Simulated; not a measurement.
Crystal: SnAs.

```
Sn As
1.0
     0.00000    2.84050    2.84050
     2.84050    0.00000    2.84050
     2.84050    2.84050    0.00000
Sn As
1 1
Direct
  0.00000 0.00000 0.00000
  0.50000 0.50000 0.50000
```

Base run:

```yaml
Program: an electronic-structure code
Functional: LDA
Potentials_or_basis: built-in PAW
Cutoff: "420 eV (not typed: the program's choice for these potentials)"
k_mesh: 8 × 8 × 8
Occupations: gaussian, width 0.02 eV
Spin: no spin polarisation
```

Its results: band gap on the k mesh none (metal or under the smearing width); pressure -0.3 GPa.

Question: The run is repeated on the same cell with these changes: functional from LDA to RPBE. What comes out?

Answer: Band gap on the k mesh none (metal or under the smearing width); pressure 6.6 GPa.

RPBE binds less tightly than LDA, so the same cell stands under more pressure.

Caveats: the PAW data sets come from PBE, with cores solved anew for the run's functional, which leaves a small shift of forces and pressure.

Wall-clock times with 2 atoms in the input: LDA single point, 0.66 s; RPBE single point, 0.69 s. They ran on 2 threads of Intel Xeon Platinum 8375C (Ice Lake). This isn't a like-for-like benchmark. The hosts were shared, and the program was a development build.
